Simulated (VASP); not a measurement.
# SiOs: single point with r2SCAN

Crystal: SiOs.

```
CELL_PARAMETERS angstrom
2.93779 0.00000 0.00000
0.00000 2.93779 0.00000
0.00000 0.00000 2.93779
ATOMIC_POSITIONS crystal
Os 0.00000 0.00000 0.00000
Si 0.50000 0.50000 0.50000
```

The cell comes from a database or a generator and needn't be the stable form of this composition.

```json
{
  "Program": "VASP 6.6.1",
  "Task": "single point",
  "Functional": "r2SCAN",
  "Potentials or basis": "VASP PAW PBE potentials, release 64 (Os, Si)",
  "Cutoff": "900 eV",
  "k mesh": "19 × 19 × 19",
  "Occupations": "methfessel-paxton, width 0.1 eV",
  "Spin": "no spin polarisation",
  "Further INCAR settings": "ADDGRID = False; ALGO = Normal; EDIFF = 1e-08"
}
```

| Property | Result |
| --- | --- |
| Pressure | 0.6 GPa |
| Band gap on the k mesh | none (metal or under the smearing width) |

Levels at points of the mesh, in eV from the Fermi level:
```
           k point  band 3  band 4  band 5  band 6  band 7  band 8  band 9  band 10
(0.00, 0.00, 0.00)   -5.89   -0.71   -0.71   -0.71    2.32    2.32    2.32    10.32
```

Run time: 4.6 min on 1 thread of AMD EPYC 9R45 96-Core Processor (Zen 5), with other jobs on the host, peak memory 0.27 GiB.

Caveat: the PAW data sets were made with another functional, which shifts forces and pressure a little. The run has no spin-orbit coupling, so splittings on Os are missing.
